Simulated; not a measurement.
# B2Ru (Pmmn): equation of state

How stiff is B2Ru in PBEsol, and what volume does it want? The cell is scaled to several volumes.

Program: an electronic-structure code. These are calculated values, not measurements. Logs are shortened: lines on timing, memory, paths and dates and some standing lists are left out, and cuts for length are marked.

## Step 1: Starting point

It takes space group Pmmn (No. 59, orthorhombic). The conventional cell has a = 2.865 Å, b = 4.645 Å, c = 4.045 Å, α = 90.00°, β = 90.00°, γ = 90.00°. Around Ru (site symmetry mm2) lie 8 B at 2.16 to 2.25 Å. B (site symmetry m) has 3 B at 1.77 to 1.90 Å as nearest neighbours.

## Step 2: Equation of state, PBEsol

Potentials or basis: all-electron LAPW, scalar-relativistic.

This step only gathers the single runs of the series.

What came out:

* Equilibrium volume: 8.83 Å³/atom
* Bulk modulus at fixed shape and positions: 320 GPa
* Pressure derivative of the bulk modulus: 4.2

Energy against volume, from the lowest point:
| volume (Å³/atom) | energy (meV/atom) |
| --- | --- |
| 8.433 | 19.50 |
| 8.613 | 5.60 |
| 8.792 | 0.00 |
| 8.972 | 1.88 |
| 9.151 | 10.49 |
| 9.331 | 25.17 |
| 9.510 | 45.31 |

Caveat: the cell was scaled at fixed shape and fractional positions, which overstates the stiffness of a crystal with free parameters, most of all of layers and chains.

The PBEsol equation of state behind this (6 atoms in its input) took 2.5 min of wall time on 4 threads of Arm Neoverse V1. The host was shared, so the time is rough. The program was a development build.
